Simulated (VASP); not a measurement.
# BaO2 (I4/mmm) in VASP: a series of runs, part 2 of 2

VASP 6.6.1.

## (4) Equation of state, PBE, 16.00 Å³/atom (volume scaled by 0.98)

The input, INCAR:

```
  ALGO = Normal
  EDIFF = 1E-7
  ENCUT = 520
  GGA = PE
  ISIF = 2
  ISMEAR = -1
  LASPH = T
  LCHARG = F
  LREAL = F
  LWAVE = F
  NBANDS = 18
  NELM = 100
  PREC = Accurate
  SIGMA = 0.05
```

The input, KPOINTS:

```
k-points
0
Gamma
  10 10 10
```

The input, POSCAR:

```
BaO2
1.0
   -1.8880425686      1.8880425686      3.3665523347
    1.8880425686     -1.8880425686      3.3665523347
    1.8880425686      1.8880425686     -3.3665523347
Ba O
1 2
Direct
    0.0000000000      0.0000000000      0.0000000000
    0.6093000000      0.6093000000      0.0000000000
    0.3907000000      0.3907000000      0.0000000000
```

Run with:

```
$ cat potpaw_PBE.64/Ba_sv/POTCAR potpaw_PBE.64/O/POTCAR > POTCAR
$ mpirun -np 1 vasp_std > vasp.out
```

It took 85 s on 1 thread of Intel Xeon Platinum 8488C (Sapphire Rapids), shared host; peak memory 0.23 GiB.

The run converged. Its results:

```yaml
Free_energy: -17.2867 eV
Pressure: 7.3 GPa
Largest_force: 0.478 eV/Å
Band_gap_on_the_k_mesh: 2.12 eV, direct
```

Caveat: spin-orbit coupling is left out, which moves the levels of the heavy elements.

## (5) Equation of state, PBE, 16.65 Å³/atom (volume scaled by 1.02)

The input, INCAR:

```
  PREC = Accurate
  ENCUT = 520
  EDIFF = 1E-7
  ISMEAR = -1
  SIGMA = 0.05
  LREAL = F
  LASPH = T
  NELM = 100
  ALGO = Normal
  ISIF = 2
  LWAVE = F
  LCHARG = F
  GGA = PE
  NBANDS = 18
```

The input, KPOINTS:

```
Automatic mesh
0
Gamma
  10 10 10
```

The input, POSCAR:

```
BaO2
1.0
   -1.9133884463      1.9133884463      3.4117463495
    1.9133884463     -1.9133884463      3.4117463495
    1.9133884463      1.9133884463     -3.4117463495
Ba O
1 2
Direct
    0.0000000000      0.0000000000      0.0000000000
    0.6093000000      0.6093000000      0.0000000000
    0.3907000000      0.3907000000      0.0000000000
```

Run with:

```
$ cat potpaw_PBE.64/Ba_sv/POTCAR potpaw_PBE.64/O/POTCAR > POTCAR
$ mpirun -np 1 vasp_std > vasp.out
```

It took 92 s on 1 thread of Intel Xeon Platinum 8488C (Sapphire Rapids), shared host; peak memory 0.23 GiB.

Results (log left out):

| Item | Value |
| --- | --- |
| Free energy | -17.3520 eV |
| Pressure | 3.2 GPa |
| Largest force | 0.104 eV/Å |
| Band gap on the k mesh | 2.19 eV, direct |

Caveat: spin-orbit coupling is left out, which moves the levels of the heavy elements.

## (6) Equation of state, PBE, 16.98 Å³/atom (volume scaled by 1.04)

The input, INCAR:

```
SYSTEM = BaO2
ALGO     = Normal         ! electronic algorithm
EDIFF    = 1E-7           ! SCF threshold, eV
ENCUT    = 520            ! plane-wave cutoff, eV
GGA      = PE             ! functional
ISIF     = 2              ! what is computed and relaxed
ISMEAR   = -1             ! smearing method
LASPH    = .TRUE.         ! aspherical terms in the spheres
LCHARG   = .FALSE.        ! write CHGCAR
LREAL    = .FALSE.        ! projectors in reciprocal space
LWAVE    = .FALSE.        ! write WAVECAR
NBANDS   = 18             ! bands
NELM     = 60             ! most SCF steps
PREC     = Accurate       ! precision mode
SIGMA    = 0.05           ! smearing width, eV
```

The input, KPOINTS:

```
k-points
0
G
  10 10 10
  0 0 0
```

The input, POSCAR:

```
BaO2
1.0
   -1.9258133948      1.9258133948      3.4339011674
    1.9258133948     -1.9258133948      3.4339011674
    1.9258133948      1.9258133948     -3.4339011674
Ba O
1 2
Direct
    0.0000000000      0.0000000000      0.0000000000
    0.6093000000      0.6093000000      0.0000000000
    0.3907000000      0.3907000000      0.0000000000
```

Potentials or basis: VASP PAW PBE potentials, release 64 (Ba_sv, O).

Run with:

```
$ cat potpaw_PBE.64/Ba_sv/POTCAR potpaw_PBE.64/O/POTCAR > POTCAR
$ mpirun -np 1 vasp_std > vasp.out
```

Run time: 2.4 min. Hardware: 1 thread of Intel Xeon Platinum 8488C (Sapphire Rapids), shared host; peak memory 0.26 GiB.

The run converged. Its results:

```
Free energy            : -17.3672 eV
Pressure               : 1.5 GPa
Largest force          : 0.066 eV/Å
Band gap on the k mesh : 2.22 eV, direct
```

Caveat: spin-orbit coupling is left out, which moves the levels of the heavy elements.

## (7) Equation of state, PBE, 17.31 Å³/atom (volume scaled by 1.06)

The input, INCAR:

```
SYSTEM = BaO2
PREC = Accurate ; ENCUT = 520
EDIFF = 1E-7 ; ISMEAR = -1
SIGMA = 0.05 ; LREAL = .False.
LASPH = .True. ; NELM = 80
ALGO = Normal ; ISIF = 2
LWAVE = .False. ; LCHARG = .False.
GGA = PE ; NBANDS = 18
```

The input, KPOINTS:

```
regular mesh
0
Gamma
  10 10 10
  0 0 0
```

The input, POSCAR:

```
BaO2
1.0
   -1.9380800529      1.9380800529      3.4557737390
    1.9380800529     -1.9380800529      3.4557737390
    1.9380800529      1.9380800529     -3.4557737390
Ba O
1 2
Direct
    0.0000000000      0.0000000000      0.0000000000
    0.6093000000      0.6093000000      0.0000000000
    0.3907000000      0.3907000000      0.0000000000
```

Run with:

```
$ cat potpaw_PBE.64/Ba_sv/POTCAR potpaw_PBE.64/O/POTCAR > POTCAR
$ mpirun -np 1 vasp_std > vasp.out
```

Run time: 2.4 min. Hardware: 1 thread of Intel Xeon Platinum 8488C (Sapphire Rapids), shared host; peak memory 0.26 GiB.

Results (log left out):

```
Free energy            : -17.3724 eV
Pressure               : -0.1 GPa
Largest force          : 0.225 eV/Å
Band gap on the k mesh : 2.25 eV, direct
```

Caveat: spin-orbit coupling is left out, which moves the levels of the heavy elements.

## (8) Equation of state, PBE

Potentials or basis: VASP PAW PBE potentials, release 64 (Ba_sv, O).

No new run: the results of the series are fitted here.

What came out:

```
Equilibrium volume                        : 17.33 Å³/atom (rough: see the caveat)
Bulk modulus at fixed shape and positions : 78 GPa (rough)
```

Energy against volume, from the lowest point:
| volume (Å³/atom) | energy (meV/atom) |
| --- | --- |
| 15.348 | 68.85 |
| 15.674 | 46.13 |
| 16.001 | 28.58 |
| 16.328 | 15.62 |
| 16.654 | 6.81 |
| 16.981 | 1.72 |
| 17.307 | 0.00 |

Caveat: the minimum lies near or beyond the end of the volumes run; the cell was scaled at fixed shape and fractional positions, which overstates the stiffness of a crystal with free parameters, most of all of layers and chains.

## (9) Equation of state, PBEsol, 15.35 Å³/atom (volume scaled by 0.94)

The input, INCAR:

```
PREC = Accurate
ENCUT = 520
EDIFF = 1E-7
ISMEAR = -1
SIGMA = 0.05
LREAL = False
LASPH = True
NELM = 80
ALGO = Normal
ISIF = 2
LWAVE = False
LCHARG = False
GGA = PS
NBANDS = 18
```

The input, KPOINTS:

```
regular mesh
0
Gamma
  10 10 10
```

The input, POSCAR:

```
BaO2
1.0
   -1.8619972754      1.8619972754      3.3201111983
    1.8619972754     -1.8619972754      3.3201111983
    1.8619972754      1.8619972754     -3.3201111983
Ba O
1 2
Direct
    0.0000000000      0.0000000000      0.0000000000
    0.6093000000      0.6093000000      0.0000000000
    0.3907000000      0.3907000000      0.0000000000
```

Potentials or basis: VASP PAW PBE potentials, release 64 (Ba_sv, O).

Run with:

```
$ cat potpaw_PBE.64/Ba_sv/POTCAR potpaw_PBE.64/O/POTCAR > POTCAR
$ mpirun -np 1 vasp_std > vasp.out
```

It took 40 s on 1 thread of Intel Xeon Platinum 8488C (Sapphire Rapids), shared host; peak memory 0.22 GiB.

It converged, with:

```
Free energy            : -18.2347 eV
Pressure               : 7.2 GPa
Largest force          : 0.584 eV/Å
Band gap on the k mesh : 1.87 eV, direct
```

Caveat: the PAW data sets were made with another functional, which shifts forces and pressure a little; spin-orbit coupling is left out, which moves the levels of the heavy elements.

## (10) Equation of state, PBEsol, 15.67 Å³/atom (volume scaled by 0.96)

INCAR is that of step 9.

KPOINTS is that of step 9.

The input, POSCAR:

```
BaO2
1.0
   -1.8751103644      1.8751103644      3.3434930334
    1.8751103644     -1.8751103644      3.3434930334
    1.8751103644      1.8751103644     -3.3434930334
Ba O
1 2
Direct
    0.0000000000      0.0000000000      0.0000000000
    0.6093000000      0.6093000000      0.0000000000
    0.3907000000      0.3907000000      0.0000000000
```

Run with:

```
$ cat potpaw_PBE.64/Ba_sv/POTCAR potpaw_PBE.64/O/POTCAR > POTCAR
$ mpirun -np 1 vasp_std > vasp.out
```

Wall time 40 s (1 thread of Intel Xeon Platinum 8488C (Sapphire Rapids), shared host); peak memory 0.23 GiB.

Results (log left out):

```
Free energy            : -18.2721 eV
Pressure               : 4.7 GPa
Largest force          : 0.365 eV/Å
Band gap on the k mesh : 1.91 eV, direct
```

Caveat: the PAW data sets were made with another functional, which shifts forces and pressure a little; spin-orbit coupling is left out, which moves the levels of the heavy elements.

## (11) Equation of state, PBEsol, 16.00 Å³/atom (volume scaled by 0.98)

INCAR is that of step 10.

KPOINTS is that of step 10.

The input, POSCAR:

```
BaO2
1.0
   -1.8880425686      1.8880425686      3.3665523347
    1.8880425686     -1.8880425686      3.3665523347
    1.8880425686      1.8880425686     -3.3665523347
Ba O
1 2
Direct
    0.0000000000      0.0000000000      0.0000000000
    0.6093000000      0.6093000000      0.0000000000
    0.3907000000      0.3907000000      0.0000000000
```

Run with:

```
$ cat potpaw_PBE.64/Ba_sv/POTCAR potpaw_PBE.64/O/POTCAR > POTCAR
$ mpirun -np 1 vasp_std > vasp.out
```

It took 41 s on 1 thread of Intel Xeon Platinum 8488C (Sapphire Rapids), shared host; peak memory 0.23 GiB.

Results (log left out):

| Property | Result |
| --- | --- |
| Free energy | -18.2952 eV |
| Pressure | 2.5 GPa |
| Largest force | 0.160 eV/Å |
| Band gap on the k mesh | 1.95 eV, direct |

Caveat: the PAW data sets were made with another functional, which shifts forces and pressure a little; spin-orbit coupling is left out, which moves the levels of the heavy elements.

## (12) Equation of state, PBEsol, 16.65 Å³/atom (volume scaled by 1.02)

INCAR is that of step 11.

KPOINTS is that of step 11.

The input, POSCAR:

```
BaO2
1.0
   -1.9133884463      1.9133884463      3.4117463495
    1.9133884463     -1.9133884463      3.4117463495
    1.9133884463      1.9133884463     -3.4117463495
Ba O
1 2
Direct
    0.0000000000      0.0000000000      0.0000000000
    0.6093000000      0.6093000000      0.0000000000
    0.3907000000      0.3907000000      0.0000000000
```

Potentials or basis: VASP PAW PBE potentials, release 64 (Ba_sv, O).

Run with:

```
$ cat potpaw_PBE.64/Ba_sv/POTCAR potpaw_PBE.64/O/POTCAR > POTCAR
$ mpirun -np 1 vasp_std > vasp.out
```

It took 40 s on 1 thread of Intel Xeon Platinum 8488C (Sapphire Rapids), shared host; peak memory 0.23 GiB.

The run converged. Its results:

```
Free energy            : -18.3045 eV
Pressure               : -1.2 GPa
Largest force          : 0.213 eV/Å
Band gap on the k mesh : 2.03 eV, direct
```

Caveat: the PAW data sets were made with another functional, which shifts forces and pressure a little; spin-orbit coupling is left out, which moves the levels of the heavy elements.

## (13) Equation of state, PBEsol, 16.98 Å³/atom (volume scaled by 1.04)

INCAR is that of step 12.

KPOINTS is that of step 12.

The input, POSCAR:

```
BaO2
1.0
   -1.9258133948      1.9258133948      3.4339011674
    1.9258133948     -1.9258133948      3.4339011674
    1.9258133948      1.9258133948     -3.4339011674
Ba O
1 2
Direct
    0.0000000000      0.0000000000      0.0000000000
    0.6093000000      0.6093000000      0.0000000000
    0.3907000000      0.3907000000      0.0000000000
```

Run with:

```
$ cat potpaw_PBE.64/Ba_sv/POTCAR potpaw_PBE.64/O/POTCAR > POTCAR
$ mpirun -np 1 vasp_std > vasp.out
```

Run time: 65 s. Hardware: 1 thread of Intel Xeon Platinum 8488C (Sapphire Rapids), shared host; peak memory 0.25 GiB.

It converged, with:

```
Free energy            : -18.2933 eV
Pressure               : -2.8 GPa
Largest force          : 0.383 eV/Å
Band gap on the k mesh : 2.06 eV, direct
```

Caveat: the PAW data sets were made with another functional, which shifts forces and pressure a little; spin-orbit coupling is left out, which moves the levels of the heavy elements.

## (14) Equation of state, PBEsol, 17.31 Å³/atom (volume scaled by 1.06)

INCAR is that of step 13.

KPOINTS is that of step 13.

The input, POSCAR:

```
BaO2
1.0
   -1.9380800529      1.9380800529      3.4557737390
    1.9380800529     -1.9380800529      3.4557737390
    1.9380800529      1.9380800529     -3.4557737390
Ba O
1 2
Direct
    0.0000000000      0.0000000000      0.0000000000
    0.6093000000      0.6093000000      0.0000000000
    0.3907000000      0.3907000000      0.0000000000
```

Run with:

```
$ cat potpaw_PBE.64/Ba_sv/POTCAR potpaw_PBE.64/O/POTCAR > POTCAR
$ mpirun -np 1 vasp_std > vasp.out
```

Wall time 65 s (1 thread of Intel Xeon Platinum 8488C (Sapphire Rapids), shared host); peak memory 0.25 GiB.

Results (log left out):

| Property | Result |
| --- | --- |
| Free energy | -18.2729 eV |
| Pressure | -4.2 GPa |
| Largest force | 0.542 eV/Å |
| Band gap on the k mesh | 2.10 eV, direct |

Caveat: the PAW data sets were made with another functional, which shifts forces and pressure a little; spin-orbit coupling is left out, which moves the levels of the heavy elements.

## (15) Equation of state, PBEsol

Potentials or basis: VASP PAW PBE potentials, release 64 (Ba_sv, O).

This step only gathers the single runs of the series.

Results:

| Item | Value |
| --- | --- |
| Equilibrium volume | 16.46 Å³/atom |
| Bulk modulus at fixed shape and positions | 90 GPa |
| Pressure derivative of the bulk modulus | 4.7 |

Energy against volume, from the lowest point:
| volume (Å³/atom) | energy (meV/atom) |
| --- | --- |
| 15.348 | 23.60 |
| 15.674 | 11.14 |
| 16.001 | 3.45 |
| 16.328 | 0.00 |
| 16.654 | 0.35 |
| 16.981 | 4.08 |
| 17.307 | 10.86 |

Caveat: the cell was scaled at fixed shape and fractional positions, which overstates the stiffness of a crystal with free parameters, most of all of layers and chains; the PAW data sets were made with another functional, which shifts forces and pressure a little.
